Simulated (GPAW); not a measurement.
The system is HgSe.

```
Hg Se
1.0
     0.00000    3.03900    3.03900
     3.03900    0.00000    3.03900
     3.03900    3.03900    0.00000
Hg Se
1 1
Direct
  0.00000 0.00000 0.00000
  0.75000 0.75000 0.75000
```

| Property | Result |
| --- | --- |
| Program | GPAW 26.7.0 |
| Task | relaxation of cell and atoms |
| Functional | revPBE |
| Dispersion | D3(BJ) |
| Potentials or basis | the program's PAW data sets (release 1.2.1) made for this functional |
| Cutoff | 600 eV |
| Basis | pw |
| k mesh | 8 × 8 × 8 |
| Occupations | fermi-dirac, width 0.05 eV |
| Spin | no spin polarisation |

At the start: pressure 2.3 GPa; volume 28.07 Å³/atom.

Task: Where does the relaxation end?

Result: Over 3 steps the energy falls by 8.3 meV/atom and the volume is 29.20 Å³/atom (+4.1 %); space group F-43m (No. 216, to 0.05 Å).

Step by step:
| step | energy change (eV) | largest force (eV/Å) | pressure (GPa) | volume (Å³) |
| --- | --- | --- | --- | --- |
| 1 | 0.0000 | 0.0000 | 2.28 | 56.13 |
| 2 | -0.0061 | 0.0000 | 1.77 | 56.62 |
| 3 | -0.0165 | 0.0000 | 0.10 | 58.41 |

Final structure:
```
Hg Se
1.0
     0.00000    3.07951    3.07951
     3.07951    0.00000    3.07951
     3.07951    3.07951    0.00000
Hg Se
1 1
Cartesian
  0.0000 0.0000 0.0000
  4.6193 4.6193 4.6193
```

Caveat: the real-space grid changes only in steps as the cell moves; pairwise dispersion overbinds metals, which lowers pressure and volume.

The revPBE+D3(BJ) cell relaxation behind this (2 atoms in its input) took 53 s of wall time on one thread of Arm Neoverse V1. The host was shared with other jobs, which can slow a run.
